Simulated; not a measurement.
# Settings and field gradients in ThF4

Cell: a structure deposited in the COD, atoms as given.

Space group C2/c (No. 15); a = 13.0490, b = 11.1200, c = 8.5380 Å, β = 126.31°.

| site | Wyckoff | site symmetry | x | y | z |
| --- | --- | --- | --- | --- | --- |
| Th1 | 4e | 2 | 0.5000 | 0.2869 | 0.7500 |
| Th3 | 8f | 1 | 0.7041 | 0.9282 | 0.8309 |
| F7 | 4c | -1 | 0.2500 | 0.7500 | 0.5000 |
| F9 | 8f | 1 | 0.6274 | 0.3460 | 0.6579 |
| F13 | 8f | 1 | 0.8799 | 0.9482 | 0.5442 |
| F17 | 4e | 2 | 0.5000 | 0.8996 | 0.7500 |
| F19 | 8f | 1 | 0.6172 | 0.1196 | 0.7800 |
| F23 | 8f | 1 | 0.3910 | 0.2052 | 0.4334 |
| F27 | 8f | 1 | 0.7104 | 0.0279 | 0.6018 |

One atom of each set is listed; the run and its k-mesh use a cell of 30 atoms with edges of 8.57, 8.57, 8.54 Å.

Reference run. Level of theory: DFT, PBE, plane waves and PAW, scalar-relativistic, 420 eV cutoff, Γ-centred 3×3×4 k-points, Fermi–Dirac smearing 0.02 eV.

It gives V_zz (10²¹ V/m²) Th3 35.1 (η 0.58), F19 6.06 (η 0.40), among others. Each of these runs changes the input as listed (caps on SCF iterations aside):

A. hamiltonian.hubbard: not typed → {sites: [{species: Th, l: f, u_eff: 2.0}], double_counting: amf}; total_charge: not typed → -1
B. crystal.symmetry: not typed → {detect: false}

Problem. How does each run end, and how far do the gradients move?

Solution. 

```csv
run,Th3 V_zz (η),F19 V_zz (η),"largest change of a gradient tensor, all atoms",note
A,33.3 (0.65),5.57 (0.43),2.29,converged; cell charge -1 on a uniform background; no gap left; odd number of electrons without spin polarisation
B,35.1 (0.58),6.06 (0.40),0.00,converged
```

Run A moves them most, on Th1 (V_zz from 34.9 to 32.8); against its own size the tensor moves most on F7 among sites above 0.3 (by 0.58, V_zz from 5.23 to 4.65).

Run A changes hamiltonian.hubbard, total_charge together, so the table can't tell their shares apart.

On the reference run: Spin–orbit coupling is left out, which shifts gradients on Th by tens of per cent.

Time and hardware: 3 timed runs behind this (inputs of 30 atoms) needed 55 s to 3.2 min of wall time each, on one thread of Intel Xeon 6975P-C (Granite Rapids). Launch command: `dft run input.yaml --threads 1 --pin off --max-ram 3072MiB --backend cpu --events-out ev --progress --plain --runs-dir out`. The hosts were shared, so the times are rough. The program was a development build.
